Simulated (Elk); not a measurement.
HoPd3: Fourier components of the all-electron density

```xyz
4
Lattice="4.0620 0.0000 0.0000 0.0000 4.0620 0.0000 0.0000 0.0000 4.0620" Properties=species:S:1:pos:R:3 pbc="T T T"
Ho    0.0000    0.0000    0.0000
Pd    0.0000    2.0310    2.0310
Pd    2.0310    0.0000    2.0310
Pd    2.0310    2.0310    0.0000
```

Atoms are numbered in the order listed.

The geometry is COD entry 1523781, unchecked; take it as a test cell.

Where the f shell is localised, expect the real compound to differ from this run without U.

Runs of this kind can end on a higher state of the open shell or of the magnetic order, so this needn't be the ground state of the method.

Spin–orbit coupling is left out, though it moves levels of the heavy atoms by tenths of an eV or more.

These are results of DFT, PBE, all-electron APW+lo, Dirac cores, scalar-relativistic bands (Elk 11.2.3 with local patches), not measurements.

The runs use a Γ-centred 7×7×7 k mesh, Fermi–Dirac smearing of 0.0272 eV, R·Kmax = 8 on the mean sphere radius, lmax = 10, spin-polarised from start moments Ho1 up, ending with a cell moment of 3.81 μB; no run of a second program bears this one out, and levels, gaps and moments can depend on Elk's basis and start.

|F| is in electrons for the cell listed above (4 atoms), for atoms at rest (no thermal factor, no anomalous dispersion); h k l refer to that cell's reciprocal vectors, one member of each set of equal d and |F|.

```tsv
h k l	count	d (Å)	sin θ/λ (1/Å)	F modulus (e)
0 1 0	6	4.0620	0.123	19.50
0 1 -1	12	2.8723	0.174	18.98
1 -1 -1	8	2.3452	0.213	?
2 0 0	6	2.0310	0.246	?
1 0 2	24	1.8166	0.275	17.92
2 -1 -1	24	1.6583	0.302	?
2 -2 0	12	1.4361	0.348	133.57
2 1 -2	24	1.3540	0.369	16.43
3 0 0	6	1.3540	0.369	16.45
3 0 1	24	1.2845	0.389	16.03
3 1 -1	24	1.2247	0.408	122.73
2 2 2	8	1.1726	0.426	119.81
```

**Question.** Fill in the row 2 -1 -1.

**Answer.** |F| = 17.61 e.

**Question.** Fill in the row 2 0 0.

**Answer.** |F| = 155.33 e.

**Question.** Fill in the row 1 -1 -1.

**Answer.** |F| = 163.28 e.

**Question.** What is F(000)?

**Answer.** The number of electrons in the cell, 205.

Time and hardware: the Elk run behind this (4 atoms in its input) took 6 min of wall time on one thread (processor not recorded).
